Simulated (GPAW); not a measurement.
Here is a GPAW 26.7.0 calculation.

File run.py:

```python
from ase import Atoms
from ase.dft.bandgap import bandgap
from ase.io import write
from ase.units import GPa
from gpaw import GPAW, PW, setup_paths

setup_paths.insert(0, '.')

atoms = Atoms(['Ir', 'Mn'],
              cell=[[2.7258966415, 0.0, 0.0],
                    [0.0, 2.7258966415, 0.0],
                    [0.0, 0.0, 3.643]],
              scaled_positions=[[0.0, 0.0, 0.0],
                                [0.5, 0.5, 0.5]],
              pbc=True)
atoms.set_initial_magnetic_moments([0.6, 4.0])

calc = GPAW(mode=PW(600),
            xc='PBEsol',
            kpts={'size': (8, 8, 6), 'gamma': True},
            occupations={'name': 'fermi-dirac', 'width': 0.05},
            nbands=28,
            convergence={'density': 1e-05, 'energy': 1e-05},
            maxiter=150,
            txt='gpaw.txt')
atoms.calc = calc
energy = atoms.get_potential_energy()
forces = atoms.get_forces()
stress = atoms.get_stress()
calc.write('gs.gpw')
write('result.traj', atoms)
print(f'Energy: {energy:.6f} eV')
print('Forces (eV/A):')
print(forces.round(4))
print('Stress (GPa):', (stress / GPa).round(3))
print('Moments:', calc.get_magnetic_moments().round(3))
print('Fermi level:', round(calc.get_fermi_level(), 4), 'eV')
print(f'Gap: {bandgap(calc)[0]:.4f} eV, direct: {bandgap(calc, direct=True)[0]:.4f} eV')

path = atoms.cell.bandpath('GXMGZRAZ,XR,MA', npoints=80, eps=1e-4)
bs_calc = calc.fixed_density(kpts=path, symmetry='off', nbands=39,
                             convergence={'bands': 'CBM+6.0', 'eigenstates': 1e-6}, txt='bands.txt')
bs = bs_calc.band_structure()
bs.write('bs.json')
print(f'Gap on the path: {bandgap(bs_calc)[0]:.4f} eV')
```

Potentials or basis: PAW data sets generated in the run's folder for this functional, pw.

Command:

```console
$ gpaw-setup -f PBEsol Ir Mn
$ OMP_NUM_THREADS=1 python run.py
```

(1) Predict the net moment.

(2) Predict the pressure.

Answers

(1) 1.44 μB per cell.

(2) -20.7 GPa.

Caveat: spin-orbit coupling is left out, which moves the levels of the heavy elements.

Time and hardware: the PBEsol band structure behind this (2 atoms in its input) took 1.8 min of wall time on one thread of Arm Neoverse V2. The host was shared, so the time is rough.
